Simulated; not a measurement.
Structure: CsAuF4 (Immm) from a database of computed structures, at its r2SCAN minimum. It is orthorhombic, Immm (No. 71); a = 5.385 Å, b = 6.638 Å, c = 12.673 Å in the conventional setting, 18.88 Å³ an atom. Cs is surrounded by 12 F at 2.96–3.41 Å; Au is surrounded by 4 F at 1.93–1.94 Å; Au is surrounded by 4 F at 1.93 Å; F is surrounded by 1 Au at 1.93 Å and 2 Cs at 3.07 Å; F is surrounded by 1 Au at 1.94 Å and 4 Cs at 3.16–3.41 Å; F is surrounded by 1 Au at 1.93 Å and 3 Cs at 2.96–3.29 Å.

```cif
data_structure
_symmetry_space_group_name_H-M 'P 1'
_symmetry_Int_Tables_number 1
_cell_length_a 7.6430
_cell_length_b 7.6430
_cell_length_c 7.6430
_cell_angle_alpha 138.744
_cell_angle_beta 128.525
_cell_angle_gamma 67.998
_cell_volume 226.50
loop_
_atom_site_label
_atom_site_type_symbol
_atom_site_fract_x
_atom_site_fract_y
_atom_site_fract_z
_atom_site_occupancy
Cs1 Cs 0.21614 0.71614 0.50000 1
Cs2 Cs 0.78386 0.28386 0.50000 1
Au1 Au 0.50000 0.50000 0.00000 1
Au2 Au 0.00000 0.00000 0.00000 1
F1 F 0.20941 0.50000 0.70941 1
F2 F 0.34721 0.34721 0.00000 1
F3 F 0.68818 0.88986 0.79833 1
F4 F 0.90847 0.11014 0.79833 1
F5 F 0.79059 0.50000 0.29059 1
F6 F 0.09153 0.88986 0.20167 1
F7 F 0.65279 0.65279 0.00000 1
F8 F 0.31182 0.11014 0.20167 1
```

4 runs of a plane-wave code on this cell differ in the functional (and in the settings that go with it). Levels are in eV from each run's valence top; v1 is the last filled band, c1 the first empty one.

Run A, mean stress +3.1 GPa (compression positive):

| point | v5 | v3 | v1 | c1 | c2 | c3 |
| --- | --- | --- | --- | --- | --- | --- |
| Γ | -0.45 | -0.22 | -0.20 | 2.56 | 2.70 | 5.09 |
| X | -0.50 | -0.25 | -0.21 | 2.54 | 2.66 | 6.06 |
| F₂ | -0.42 | -0.34 | -0.21 | 2.51 | 2.67 | 6.38 |

Run B, mean stress +0.1 GPa (compression positive):

| point | v5 | v3 | v1 | c1 | c2 | c3 |
| --- | --- | --- | --- | --- | --- | --- |
| Γ | -0.51 | -0.30 | -0.26 | 4.60 | 4.78 | 7.20 |
| X | -0.57 | -0.34 | -0.30 | 4.58 | 4.74 | 8.27 |
| F₂ | -0.50 | -0.43 | -0.31 | 4.55 | 4.74 | 8.56 |

Run C, mean stress 0.0 GPa (compression positive):

| point | v5 | v3 | v1 | c1 | c2 | c3 |
| --- | --- | --- | --- | --- | --- | --- |
| Γ | -0.45 | -0.23 | -0.21 | 2.98 | 3.14 | 5.79 |
| X | -0.50 | -0.27 | -0.22 | 2.96 | 3.10 | 6.73 |
| F₂ | -0.42 | -0.35 | -0.24 | 2.93 | 3.10 | 7.05 |

Run D, mean stress +0.1 GPa (compression positive):

| point | v5 | v3 | v1 | c1 | c2 | c3 |
| --- | --- | --- | --- | --- | --- | --- |
| Γ | -0.51 | -0.31 | -0.27 | 5.39 | 5.57 | 7.98 |
| X | -0.57 | -0.34 | -0.30 | 5.37 | 5.53 | 9.06 |
| F₂ | -0.50 | -0.43 | -0.31 | 5.34 | 5.54 | 9.34 |

Task: Match the runs to PBE, r2SCAN, HSE06, PBE0.

Result: A is PBE, B is HSE06, C is r2SCAN, D is PBE0. In order of the gap: PBE 2.51, r2SCAN 2.93, HSE06 4.55, PBE0 5.34 eV.

Spin-unpolarised throughout; all numbers are computed.

Spin-orbit coupling is left out, which matters wherever the heavy atoms make up the band edges.

The stress of a hybrid is loosely converged in these runs.

Wall time of the runs with 12 atoms in the input: PBE band structure, 6.6 s; r2SCAN single point, 6.8 s; HSE06 single point, 2 min; r2SCAN relaxation, 2.6 min; PBE0 single point, 2.8 min; PBE relaxation, 7.1 min. They ran on one NVIDIA H100 GPU, with 2 threads of AMD EPYC 7R13 (Zen 3). This isn't a like-for-like benchmark. The hosts were shared, and the program was a development build.
